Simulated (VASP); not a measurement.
# RbCl (Pm-3m) in VASP: equation of state

How stiff is RbCl in PBE, and what volume does it want? The cell is scaled to several volumes.

Program: VASP 6.6.1. These are calculated values, not measurements. Logs are shortened: lines on timing, memory, paths and dates and some standing lists are left out, and cuts for length are marked.

**1. The crystal as given**

The structure is cubic, space group Pm-3m (No. 221). Conventional cell: a = 3.936 Å, b = 3.936 Å, c = 3.936 Å, α = 90.00°, β = 90.00°, γ = 90.00°. Around Rb (site symmetry m-3m) lie 8 Cl at 3.41 Å. Around Cl (site symmetry m-3m) lie 8 Rb at 3.41 Å.

Measurements of this composition are mostly on another form, of space group No. 225.

**2. Equation of state, PBE, 28.66 Å³/atom (volume scaled by 0.94)**

Input file INCAR:

```
PREC     = Accurate       # precision mode
ENCUT    = 520            # plane-wave cutoff, eV
EDIFF    = 1E-7           # SCF threshold, eV
ISMEAR   = -1             # smearing method
SIGMA    = 0.05           # smearing width, eV
LREAL    = False          # projectors in reciprocal space
LASPH    = True           # aspherical terms in the spheres
NELM     = 80             # most SCF steps
ALGO     = Normal         # electronic algorithm
ISIF     = 2              # what is computed and relaxed
LWAVE    = False          # write WAVECAR
LCHARG   = False          # write CHGCAR
GGA      = PE             # functional
NBANDS   = 15             # bands
```

Input file KPOINTS:

```
Automatic mesh
0
Gamma
  7 7 7
```

Input file POSCAR:

```
RbCl
1.0
    3.8556220359      0.0000000000      0.0000000000
    0.0000000000      3.8556220359      0.0000000000
    0.0000000000      0.0000000000      3.8556220359
Rb Cl
1 1
Direct
    0.0000000000      0.0000000000      0.0000000000
    0.5000000000      0.5000000000      0.5000000000
```

Potentials or basis: VASP PAW PBE potentials, release 64 (Rb_sv, Cl).

Command:

```sh
cat potpaw_PBE.64/Rb_sv/POTCAR potpaw_PBE.64/Cl/POTCAR > POTCAR
mpirun -np 1 vasp_std > vasp.out
```

OUTCAR:

```text
PREC = Accurate
   ENCUT = 520
   EDIFF = 1E-7
   ISMEAR = -1
   LREAL = False
   LASPH = True
   NELM = 80
   ISIF = 2
   GGA = PE

 ion  position               nearest neighbor table
   1  0.000  0.000  0.000-   2 3.34   2 3.34   2 3.34   2 3.34   2 3.34   2 3.34   2 3.34   2 3.34

   2  0.500  0.500  0.500-   1 3.34   1 3.34   1 3.34   1 3.34   1 3.34   1 3.34   1 3.34   1 3.34

  LATTYP: Found a simple cubic cell.
 ALAT       =     3.8556220359

  Lattice vectors:

 A1 = (   3.8556220359,   0.0000000000,   0.0000000000)
 A2 = (   0.0000000000,   3.8556220359,   0.0000000000)
 A3 = (   0.0000000000,   0.0000000000,   3.8556220359)

Analysis of symmetry for initial positions (statically):
=====================================================================
 Subroutine PRICEL returns:
 Original cell was already a primitive cell.

 Routine SETGRP: Setting up the symmetry group for a
 simple cubic supercell.

 Subroutine GETGRP returns: Found 48 space group operations
 (whereof 48 operations were pure point group operations)
 out of a pool of 48 trial point group operations.

The static configuration has the point symmetry O_h .

Analysis of symmetry for dynamics (positions and initial velocities):
=====================================================================
 Subroutine PRICEL returns:
 Original cell was already a primitive cell.

 Routine SETGRP: Setting up the symmetry group for a
 simple cubic supercell.

 Subroutine GETGRP returns: Found 48 space group operations
 (whereof 48 operations were pure point group operations)
 out of a pool of 48 trial point group operations.

The dynamic configuration has the point symmetry O_h .

 Subroutine INISYM returns: Found 48 space group operations
 (whereof 48 operations are pure point group operations),
 and found     1 'primitive' translations

----------------------------------------------------------------------------------------

                                     Primitive cell

  volume of cell :      57.3170

  direct lattice vectors                    reciprocal lattice vectors
     3.855622036  0.000000000  0.000000000     0.259361522  0.000000000  0.000000000
     0.000000000  3.855622036  0.000000000     0.000000000  0.259361522  0.000000000
     0.000000000  0.000000000  3.855622036     0.000000000  0.000000000  0.259361522

  length of vectors
     3.855622036  3.855622036  3.855622036     0.259361522  0.259361522  0.259361522

  position of ions in fractional coordinates (direct lattice)
     0.000000000  0.000000000  0.000000000
     0.500000000  0.500000000  0.500000000

  ion indices of the primitive-cell ions
   primitive index   ion index
                 1           1
                 2           2

----------------------------------------------------------------------------------------

 KPOINTS: Automatic mesh

Automatic generation of k-mesh.
 Grid dimensions read from file:
 generate k-points for:    7    7    7

 Generating k-lattice:

  Cartesian coordinates                     Fractional coordinates (reciprocal lattice)
     0.037051646  0.000000000  0.000000000     0.142857143  0.000000000  0.000000000
     0.000000000  0.037051646  0.000000000     0.000000000  0.142857143  0.000000000
     0.000000000  0.000000000  0.037051646     0.000000000  0.000000000  0.142857143

  Length of vectors
     0.037051646  0.037051646  0.037051646

  Shift w.r.t. Gamma in fractional coordinates (k-lattice)
     0.000000000  0.000000000  0.000000000

 Subroutine IBZKPT returns following result:
 ===========================================

 Found     20 irreducible k-points:

 Following reciprocal coordinates:
            Coordinates               Weight
  0.000000  0.000000  0.000000      1.000000
  0.142857  0.000000  0.000000      6.000000
  0.285714  0.000000  0.000000      6.000000
  0.428571  0.000000  0.000000      6.000000
  0.142857  0.142857  0.000000     12.000000
  0.285714  0.142857  0.000000     24.000000
[... 12 lines left out ...]
  0.428571  0.428571  0.285714     24.000000
  0.428571  0.428571  0.428571      8.000000
   k-points           NKPTS =     20   k-points in BZ     NKDIM =     20   number of bands    NBANDS=     15
   number of dos      NEDOS =    301   number of ions     NIONS =      2
   total plane-waves  NPLWV =  27000
   dimension x,y,z NGX =    30 NGY =   30 NGZ =   30
   dimension x,y,z NGXF=    60 NGYF=   60 NGZF=   60
   ions per type =               1   1
   NGX,Y,Z   is equivalent  to a cutoff of  12.94, 12.94, 12.94 a.u.
   NGXF,Y,Z  is equivalent  to a cutoff of  25.87, 25.87, 25.87 a.u.
 SYSTEM =  unknown system
   PREC   = accura    normal or accurate (medium, high low for compatibility)
   ISTART =      0    job   : 0-new  1-cont  2-samecut
   ICHARG =      2    charge: 1-file 2-atom 10-const
   ISPIN  =      1    spin polarized calculation?
   LNONCOLLINEAR =      F non collinear calculations
   LSORBIT =      F    spin-orbit coupling
   LASPH  =      T    aspherical Exc in radial PAW
   ENCUT  =  520.0 eV  38.22 Ry    6.18 a.u.   7.17  7.17  7.17*2*pi/ulx,y,z
   NELM   =     80;   NELMIN=  2; NELMDL= -5     # of ELM steps
   EDIFF  = 0.1E-06   stopping-criterion for ELM
   LREAL  =      F    real-space projection
   EDIFFG = 0.1E-05   stopping-criterion for IOM
   NSW    =      0    number of steps for IOM
   IBRION =     -1    ionic relax: 0-MD 1-quasi-New 2-CG
   NFREE  =      0    steps in history (QN), initial steepest desc. (CG)
   ISIF   =      2    stress and relaxation
   ISYM   =      2    0-nonsym 1-usesym 2-fastsym
   POTIM  = 0.5000    time-step for ionic-motion
   TEBEG  =    0.0;   TEEND  =   0.0 temperature during run
   PSTRESS=    0.0 pullay stress
   NELECT =      16.0000    total number of electrons
   NUPDOWN=      -1.0000    fix difference up-down
   EMIN   =  10.00;   EMAX   =-10.00  energy-range for DOS
   EFERMI =   0.00;   METHOD = LEGACY
   ISMEAR =    -1;   SIGMA  =   0.05  broadening in eV -4-tet -1-fermi 0-gaus
   EFERMI_NEDOS =   21; number of points for ismear=-14 and -15
   IALGO  =     38    algorithm
   IMIX   =      4    mixing-type and parameters
     AMIX     =   0.40;   BMIX     =  1.00
     AMIX_MAG =   1.60;   BMIX_MAG =  1.00
  volume/ion in A,a.u.               =      28.66       193.40
  Fermi-wavevector in a.u.,A,eV,Ry     =   1.069926  2.021867 15.575153  1.144741
  Thomas-Fermi vector in A             =   2.205620
   LORBIT       =      0    0 simple, 1 ext, 2 COOP (PROOUT), +10 PAW based schemes
   GGA     = PE    functional components
   LHFCALC =     F    Hartree Fock is set to
   AEXX    =    0.0000 exact exchange contribution
   IVDW    =     0    specifies the selected vdW correction
   LEPSILON=     F    determine dielectric tensor
   LRPA    =     F    only Hartree local field effects (RPA)
 non-spin polarized calculation
  energy-cutoff  :      520.00
  volume of cell :       57.32
 maximum number of plane-waves:      1562
 NGX is ok and might be reduce to    30
   NGX = 15   NGY = 15   NGZ = 15

 number of electron      16.0000003 magnetization

 Free energy of the ion-electron system (eV)
  ---------------------------------------------------
  ext. energy  EPLUGINS =         0.00000000
  ---------------------------------------------------
  free energy    TOTEN  =        -6.50529373 eV

  energy without entropy =       -6.50529373  energy(sigma->0) =       -6.50529373

 E-fermi :   0.7272     XC(G=0):  -8.4346

 val. band max:       -0.4619491576   @ k =   0.4286   0.4286   0.0000
 cond. band min:       4.8237095606   @ k =   0.0000   0.0000   0.0000
 fundamental gap:      5.2856587182
 Fermi energy:         0.7271618490

 k-point     1 :       0.0000    0.0000    0.0000
  band No.  band energies     occupation
      1     -24.8853      2.00000
      2     -12.9251      2.00000
      3      -8.7786      2.00000
      4      -8.7786      2.00000
      5      -8.7786      2.00000
      6      -0.5228      2.00000
      7      -0.5228      2.00000
      8      -0.5228      2.00000
      9       4.8237      0.00000
     10       5.7531      0.00000
     11       5.7531      0.00000
     12      10.7563      0.00000
     13      10.7563      0.00000
     14      10.7563      0.00000
     15      13.7681      0.00000

 k-point     2 :       0.1429    0.0000    0.0000
  band No.  band energies     occupation
      1     -24.8766      2.00000
      2     -12.9319      2.00000
      3      -8.8293      2.00000
      4      -8.7624      2.00000
      5      -8.7624      2.00000
      6      -0.8915      2.00000
      7      -0.5493      2.00000
      8      -0.5493      2.00000
      9       5.3438      0.00000
     10       5.9262      0.00000
     11       6.2508      0.00000
     12      10.6274      0.00000
     13      10.6274      0.00000
     14      10.8958      0.00000
     15      12.6832      0.00000

 k-point     3 :       0.2857    0.0000    0.0000
  band No.  band energies     occupation
      1     -24.8569      2.00000
      2     -12.9507      2.00000
      3      -8.9290      2.00000
      4      -8.7255      2.00000
      5      -8.7255      2.00000
      6      -1.5739      2.00000
      7      -0.6108      2.00000
      8      -0.6108      2.00000
      9       6.4178      0.00000
     10       6.5319      0.00000
     11       7.4074      0.00000
     12      10.4704      0.00000
     13      10.4704      0.00000
     14      10.9747      0.00000
     15      11.2722      0.00000
[... 271 lines left out ...]
 k-point    19 :       0.4286    0.4286    0.2857
  band No.  band energies     occupation
      1     -24.7771      2.00000
      2     -12.6397      2.00000
      3      -9.1966      2.00000
      4      -9.1875      2.00000
      5      -8.9722      2.00000
      6      -1.5862      2.00000
      7      -1.5692      2.00000
      8      -1.2823      2.00000
      9       7.6847      0.00000
     10       8.2575      0.00000
     11       8.7551      0.00000
     12       9.0417      0.00000
     13      10.4046      0.00000
     14      10.5146      0.00000
     15      13.5188      0.00000

 k-point    20 :       0.4286    0.4286    0.4286
  band No.  band energies     occupation
      1     -24.7636      2.00000
      2     -12.5867      2.00000
      3      -9.1547      2.00000
      4      -9.1426      2.00000
      5      -9.1426      2.00000
      6      -1.7275      2.00000
      7      -1.7275      2.00000
      8      -1.6446      2.00000
      9       8.6231      0.00000
     10       9.1522      0.00000
     11       9.1522      0.00000
     12       9.8301      0.00000
     13       9.8301      0.00000
     14       9.8483      0.00000
     15      13.5213      0.00000

------------------------ aborting loop because EDIFF is reached ----------------------------------------

  FORCE on cell =-STRESS in cart. coord.  units (eV):
  Direction    XX          YY          ZZ          XY          YZ          ZX
  --------------------------------------------------------------------------------------
  -------------------------------------------------------------------------------------
  Total        0.8775093      0.8775093      0.8775093     -0.0000000     -0.0000000      0.0000000
  in kB       24.5289503     24.5289503     24.5289503     -0.0000000     -0.0000000      0.0000000
  external PRESSURE =      24.5289503 kB  Pullay stress =       0.0000000 kB

 VOLUME and BASIS-vectors are now :
 -----------------------------------------------------------------------------
  energy-cutoff  :      520.00
  volume of cell :       57.32
      direct lattice vectors                 reciprocal lattice vectors
     3.855622036  0.000000000  0.000000000     0.259361522  0.000000000  0.000000000
     0.000000000  3.855622036  0.000000000     0.000000000  0.259361522  0.000000000
     0.000000000  0.000000000  3.855622036     0.000000000  0.000000000  0.259361522

 POSITION                                       TOTAL-FORCE (eV/Angst)
 -----------------------------------------------------------------------------------
      0.00000      0.00000      0.00000         0.000000      0.000000      0.000000
      1.92781      1.92781      1.92781         0.000000      0.000000      0.000000
 -----------------------------------------------------------------------------------
    total drift:                                0.000000      0.000000     -0.000000

  FREE ENERGIE OF THE ION-ELECTRON SYSTEM (eV)
  ---------------------------------------------------
  free  energy   TOTEN  =        -6.5052937257 eV

  energy  without entropy=       -6.5052937257  energy(sigma->0) =       -6.50529373
```

It took 11 s on 1 thread of Intel Xeon Platinum 8559C (Emerald Rapids), shared host; peak memory 0.16 GiB.

What came out:

- Free energy: -6.5053 eV
- Pressure: 2.5 GPa
- Band gap on the k mesh: 5.29 eV, indirect (least direct gap 5.35 eV)

Caveat: an odd mesh through Γ misses points on the zone boundary, where band edges often lie.

**3. Equation of state, PBE, 29.27 Å³/atom (volume scaled by 0.96)**

Input file INCAR:

```
SYSTEM = RbCl
PREC = Accurate
ENCUT = 520
EDIFF = 1E-7
ISMEAR = -1
SIGMA = 0.05
LREAL = .FALSE.
LASPH = .TRUE.
NELM = 100
ALGO = Normal
ISIF = 2
LWAVE = .FALSE.
LCHARG = .FALSE.
GGA = PE
NBANDS = 15
```

Input file KPOINTS:

```
Automatic mesh
0
G
  7 7 7
  0 0 0
```

Input file POSCAR:

```
RbCl
1.0
    3.8827751984      0.0000000000      0.0000000000
    0.0000000000      3.8827751984      0.0000000000
    0.0000000000      0.0000000000      3.8827751984
Rb Cl
1 1
Direct
    0.0000000000      0.0000000000      0.0000000000
    0.5000000000      0.5000000000      0.5000000000
```

Potentials or basis: VASP PAW PBE potentials, release 64 (Rb_sv, Cl).

Command:

```sh
cat potpaw_PBE.64/Rb_sv/POTCAR potpaw_PBE.64/Cl/POTCAR > POTCAR
mpirun -np 1 vasp_std > vasp.out
```

Run time: 11 s. Hardware: 1 thread of Intel Xeon Platinum 8559C (Emerald Rapids), shared host; peak memory 0.16 GiB.

Results (log left out):

| Quantity | Value |
| --- | --- |
| Free energy | -6.5221 eV |
| Pressure | 1.9 GPa |
| Band gap on the k mesh | 5.18 eV, indirect (least direct gap 5.25 eV) |

Caveat: an odd mesh through Γ misses points on the zone boundary, where band edges often lie.

**4. Equation of state, PBE, 29.88 Å³/atom (volume scaled by 0.98)**

Input file INCAR:

```
SYSTEM = RbCl
PREC = Accurate ; ENCUT = 520
EDIFF = 1E-7 ; ISMEAR = -1
SIGMA = 0.05 ; LREAL = .False.
LASPH = .True. ; NELM = 60
ALGO = Normal ; ISIF = 2
LWAVE = .False. ; LCHARG = .False.
GGA = PE ; NBANDS = 15
```

Input file KPOINTS:

```
Automatic mesh
0
Gamma
  7 7 7
  0 0 0
```

Input file POSCAR:

```
RbCl
1.0
    3.9095538046      0.0000000000      0.0000000000
    0.0000000000      3.9095538046      0.0000000000
    0.0000000000      0.0000000000      3.9095538046
Rb Cl
1 1
Direct
    0.0000000000      0.0000000000      0.0000000000
    0.5000000000      0.5000000000      0.5000000000
```

Command:

```sh
cat potpaw_PBE.64/Rb_sv/POTCAR potpaw_PBE.64/Cl/POTCAR > POTCAR
mpirun -np 1 vasp_std > vasp.out
```

It took 10 s on 1 thread of Intel Xeon Platinum 8559C (Emerald Rapids), shared host; peak memory 0.16 GiB.

It converged, with:

```yaml
Free_energy: -6.5348 eV
Pressure: 1.4 GPa
Band_gap_on_the_k_mesh: 5.08 eV, indirect (least direct gap 5.15 eV)
```

Caveat: an odd mesh through Γ misses points on the zone boundary, where band edges often lie.

**5. Equation of state, PBE, 31.10 Å³/atom (volume scaled by 1.02)**

Input file INCAR:

```
PREC = Accurate
ENCUT = 520
EDIFF = 1E-7
ISMEAR = -1
SIGMA = 0.05
LREAL = F
LASPH = T
NELM = 100
ALGO = Normal
ISIF = 2
LWAVE = F
LCHARG = F
GGA = PE
NBANDS = 15
```

Input file KPOINTS:

```
Automatic mesh
0
Gamma
  7 7 7
```

Input file POSCAR:

```
RbCl
1.0
    3.9620372995      0.0000000000      0.0000000000
    0.0000000000      3.9620372995      0.0000000000
    0.0000000000      0.0000000000      3.9620372995
Rb Cl
1 1
Direct
    0.0000000000      0.0000000000      0.0000000000
    0.5000000000      0.5000000000      0.5000000000
```

Command:

```sh
cat potpaw_PBE.64/Rb_sv/POTCAR potpaw_PBE.64/Cl/POTCAR > POTCAR
mpirun -np 1 vasp_std > vasp.out
```

Run time: 11 s. Hardware: 1 thread of Intel Xeon Platinum 8559C (Emerald Rapids), shared host; peak memory 0.16 GiB.

Results (log left out):

- Free energy: -6.5498 eV
- Pressure: 0.5 GPa
- Band gap on the k mesh: 4.90 eV, indirect (least direct gap 4.98 eV)

Caveat: an odd mesh through Γ misses points on the zone boundary, where band edges often lie.

**6. Equation of state, PBE, 31.71 Å³/atom (volume scaled by 1.04)**

Input file INCAR:

```
  PREC = Accurate
  ENCUT = 520
  EDIFF = 1E-7
  ISMEAR = -1
  SIGMA = 0.05
  LREAL = F
  LASPH = T
  NELM = 80
  ALGO = Normal
  ISIF = 2
  LWAVE = F
  LCHARG = F
  GGA = PE
  NBANDS = 15
```

Input file KPOINTS:

```
regular mesh
0
Gamma
  7 7 7
```

Input file POSCAR:

```
RbCl
1.0
    3.9877655354      0.0000000000      0.0000000000
    0.0000000000      3.9877655354      0.0000000000
    0.0000000000      0.0000000000      3.9877655354
Rb Cl
1 1
Direct
    0.0000000000      0.0000000000      0.0000000000
    0.5000000000      0.5000000000      0.5000000000
```

Potentials or basis: VASP PAW PBE potentials, release 64 (Rb_sv, Cl).

Command:

```sh
cat potpaw_PBE.64/Rb_sv/POTCAR potpaw_PBE.64/Cl/POTCAR > POTCAR
mpirun -np 1 vasp_std > vasp.out
```

It took 11 s on 1 thread of Intel Xeon Platinum 8559C (Emerald Rapids), shared host; peak memory 0.17 GiB.

Results (log left out):

| Quantity | Value |
| --- | --- |
| Free energy | -6.5528 eV |
| Pressure | 0.2 GPa |
| Band gap on the k mesh | 4.82 eV, indirect (least direct gap 4.89 eV) |

Caveat: an odd mesh through Γ misses points on the zone boundary, where band edges often lie.

**7. Equation of state, PBE, 32.32 Å³/atom (volume scaled by 1.06)**

Input file INCAR:

```
  ALGO = Normal
  EDIFF = 1E-7
  ENCUT = 520
  GGA = PE
  ISIF = 2
  ISMEAR = -1
  LASPH = T
  LCHARG = F
  LREAL = F
  LWAVE = F
  NBANDS = 15
  NELM = 80
  PREC = Accurate
  SIGMA = 0.05
```

Input file KPOINTS:

```
k-points
0
Gamma
  7 7 7
```

Input file POSCAR:

```
RbCl
1.0
    4.0131660007      0.0000000000      0.0000000000
    0.0000000000      4.0131660007      0.0000000000
    0.0000000000      0.0000000000      4.0131660007
Rb Cl
1 1
Direct
    0.0000000000      0.0000000000      0.0000000000
    0.5000000000      0.5000000000      0.5000000000
```

Command:

```sh
cat potpaw_PBE.64/Rb_sv/POTCAR potpaw_PBE.64/Cl/POTCAR > POTCAR
mpirun -np 1 vasp_std > vasp.out
```

It took 10 s on 1 thread of Intel Xeon Platinum 8559C (Emerald Rapids), shared host; peak memory 0.17 GiB.

It converged, with:

```yaml
Free_energy: -6.5532 eV
Pressure: -0.1 GPa
Band_gap_on_the_k_mesh: 4.74 eV, indirect (least direct gap 4.82 eV)
```

Caveat: an odd mesh through Γ misses points on the zone boundary, where band edges often lie.

**8. Equation of state, PBE**

This step only gathers the single runs of the series.

What came out:

| Item | Value |
| --- | --- |
| Equilibrium volume | 32.12 Å³/atom |
| Bulk modulus | 16.5 GPa |
| Pressure derivative of the bulk modulus | 4.9 |

Energy against volume, from the lowest point:
| volume (Å³/atom) | energy (meV/atom) |
| --- | --- |
| 28.658 | 23.96 |
| 29.268 | 15.58 |
| 29.878 | 9.22 |
| 30.488 | 4.67 |
| 31.098 | 1.72 |
| 31.707 | 0.22 |
| 32.317 | 0.00 |
